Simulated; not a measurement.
This session for a check of PAW against all-electron LAPW of YSe, space group Fm-3m with the program's Python interface holds a mistake.

Run as a notebook:

```python
import dft
import numpy as np
```

```python
SETTINGS = {
    "functional": "PBE",
    "occupations": "Fermi-Dirac",
    "width_ev": 0.05,
}


def count_gap(report):
    # lowest empty less highest filled band, counting bands; zero where they overlap
    return max(report.get("gap_by_band_count_ev") or 0.0, 0.0)
```

```python
lattice = dft.Lattice.of(
    [0.0, 2.8515, 2.8515],
    [2.8515, 0.0, 2.8515],
    [2.8515, 2.8515, 0.0],
)
sites = [
    ("Y", [0.5, 0.5, 0.5]),
    ("Se", [0.0, 0.0, 0.0]),
]
structure = dft.Crystal(lattice=lattice)
for symbol, position in sites:
    structure = structure.atom(symbol, position)
```

```python
calculation = structure.calculation()
calculation = calculation.kpoints(6)
calculation = calculation.functional(SETTINGS["functional"])
calculation = calculation.occupations(SETTINGS["occupations"], width=SETTINGS["width_ev"])
calculation = calculation.stress()
calculation = calculation.forces()
calculation = calculation.band_table()
variants = {
    "PAW": calculation.pseudopotentials("paw"),
    "LAPW": calculation.pseudopotentials("all_electron", lapw=True),
}
# totals differ by the cores that each treatment holds, so compare what does not depend on them
rows = []
for label, variant in variants.items():
    data = variant.run().report
    levels = np.array(data["eigenvalues_ev"][0]) - data.fermi_energy_ev
    print(label, "levels at the first k-point near E_F:", np.round(levels[np.abs(levels) < 5], 3))
    rows.append((label, data["n_electrons"], np.trace(data["stress_gpa"]) / 3, count_gap(data)))
print("     treatment  electrons in bands           P GPa  gap by band count eV")
for row in rows:
    print(f"{str(row[0]):>14s}  {row[1]:18.1f}  {row[2]:14.3f}  {row[3]:20.3f}")
```

    DeckWarning: basis.ecutwfc = 420 eV, auto-derived from the records' recommended cutoffs: set by Y (normal level)
    Traceback (most recent call last):
      File "<cell 4>", line 16, in <module>
        levels = np.array(data["eigenvalues_ev"][0]) - data.fermi_energy_ev
                                                       ^^^^^^^^^^^^^^^^^^^^
    AttributeError: 'dict' object has no attribute 'fermi_energy_ev'

Why does it end like this?

The fault: the report is a dict and is read by key. Mended:

```diff
--- before
+++ after
@@
     data = variant.run().report
-    levels = np.array(data["eigenvalues_ev"][0]) - data.fermi_energy_ev
+    levels = np.array(data["eigenvalues_ev"][0]) - data["fermi_energy_ev"]
     print(label, "levels at the first k-point near E_F:", np.round(levels[np.abs(levels) < 5], 3))
```

The cells in order, each with its output:

(earlier cells as before)

**Cell 4**
```python
calculation = structure.calculation()
calculation = calculation.kpoints(6)
calculation = calculation.functional(SETTINGS["functional"])
calculation = calculation.occupations(SETTINGS["occupations"], width=SETTINGS["width_ev"])
calculation = calculation.stress()
calculation = calculation.forces()
calculation = calculation.band_table()
variants = {
    "PAW": calculation.pseudopotentials("paw"),
    "LAPW": calculation.pseudopotentials("all_electron", lapw=True),
}
# totals differ by the cores that each treatment holds, so compare what does not depend on them
rows = []
for label, variant in variants.items():
    data = variant.run().report
    levels = np.array(data["eigenvalues_ev"][0]) - data["fermi_energy_ev"]
    print(label, "levels at the first k-point near E_F:", np.round(levels[np.abs(levels) < 5], 3))
    rows.append((label, data["n_electrons"], np.trace(data["stress_gpa"]) / 3, count_gap(data)))
print("     treatment  electrons in bands           P GPa  gap by band count eV")
for row in rows:
    print(f"{str(row[0]):>14s}  {row[1]:18.1f}  {row[2]:14.3f}  {row[3]:20.3f}")
```
Output:
```text
DeckWarning: basis.ecutwfc = 420 eV, auto-derived from the records' recommended cutoffs: set by Y (normal level)
PAW levels at the first k-point near E_F: [-3.073 -3.073 -3.073 -0.27  -0.27  -0.27   0.522  0.522]
LAPW levels at the first k-point near E_F: [-3.073 -3.073 -3.073 -0.27  -0.27  -0.27   0.522  0.522  0.806]
     treatment  electrons in bands           P GPa  gap by band count eV
           PAW                27.0           2.951                 0.000
          LAPW                53.0           2.950                 0.000
```

The computed bands are complete only to about 0.5 eV above the Fermi level. The mesh is modest for a metal, so energies can be off by several to tens of meV an atom and pressures by half a GPa or more; differences at equal mesh fare better. A gap by band count of zero or less means overlapping bands, a metal, and at an odd count of electrons it is no gap at all. The structure is a deposited one; some such entries were measured under pressure or heat, so a shift against it needn't be the functional's error alone. Gaps and levels are Kohn-Sham values on a finite set of k-points, without spin-orbit coupling. Warnings are shown shortened and without file and line. Pressure is positive in compression; the treatments may keep other shells as core, so totals and counts of electrons can differ. Finished in 6.6 s on 1 thread of Arm Neoverse V2, on a shared host, peak memory 0.43 GiB.

(A comment or docstring line of the script was reworded after the run, the code is as it ran; lines on the test bed's own set-up are left out of the output.)
